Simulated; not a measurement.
# ScCuO2: the cost of one run

Program: an electronic-structure code. Level of theory: DFT PBE+U, PAW, plane waves, scalar-relativistic; U − J = 4 eV on Cu d. These are calculated values, not measurements.

The COD cell was measured well above room temperature, so it is larger than a cold one.

**1. The system as given**

Symmetry: P6_3/mmc, No. 194, hexagonal system. The conventional cell has a = 3.228 Å, b = 3.228 Å, c = 11.413 Å, α = 90.00°, β = 90.00°, γ = 120.00°. Cu (site symmetry -6m2) is surrounded by 2 O at 1.83 Å. Around Sc (site symmetry -3m) lie 6 O at 2.13 Å. O (site symmetry 3m) is surrounded by 1 Cu at 1.83 Å and 3 Sc at 2.13 Å.

Structure file:

```xyz
8
Lattice="3.2275 0.0000 0.0000 -1.6138 2.7951 0.0000 0.0000 0.0000 11.4130" Properties=species:S:1:pos:R:3 pbc="T T T"
Cu    0.0000    1.8634    2.8533
Cu    1.6138    0.9317    8.5598
Sc    0.0000    0.0000    0.0000
Sc    0.0000    0.0000    5.7065
O     0.0000    1.8634    1.0236
O     1.6138    0.9317    6.7301
O     0.0000    1.8634    4.6829
O     1.6138    0.9317   10.3894
```

In tables a label like O8 counts atoms in the order of input.yaml; a structure file may count by element.

Planned first: parallel moments, plain SCF; opposed moments +-, plain SCF; no spin polarisation; spin on, no moments given (the program may seed its own), plain SCF. What is tried next depends on their ends.

“Plain SCF” means no search for lower states. 

The total moment includes the space between the atomic spheres.

**2. Parallel moments, plain SCF**

Contents of input.yaml:

```yaml
crystal:
  lattice:
    - [3.2275013, 0.0, 0.0]
    - [-1.61375065, 2.79509812, 0.0]
    - [0.0, 0.0, 11.413]
  atoms:
    - { symbol: Cu, position: [0.33333333, 0.66666667, 0.25], spin: 1.0 }
    - { symbol: Cu, position: [0.66666667, 0.33333333, 0.75], spin: 1.0 }
    - { symbol: Sc, position: [0.0, 0.0, 0.0] }
    - { symbol: Sc, position: [0.0, 0.0, 0.5] }
    - { symbol: O, position: [0.33333333, 0.66666667, 0.08969] }
    - { symbol: O, position: [0.66666667, 0.33333333, 0.58969] }
    - { symbol: O, position: [0.33333333, 0.66666667, 0.41031] }
    - { symbol: O, position: [0.66666667, 0.33333333, 0.91031] }
magnetization:
  spin_polarized: true
hamiltonian:
  xc: pbe
  pseudopotentials: { kind: paw }
  hubbard: { sites: [{ species: Cu, l: d, u_eff: 4.0 }] }
basis:
  ecutwfc: 420
kpoints:
  mp_grid: { grid: [7, 7, 2] }
scf:
  occupations: { method: gaussian, width: 0.1 }
  lower_state_search: "off"
output:
  forces: true
  stress: true
```

What time and memory should one allow on 2 threads of an x86-64 CPU, shared host?

About 7.8 s, with a peak of 0.61 GiB.
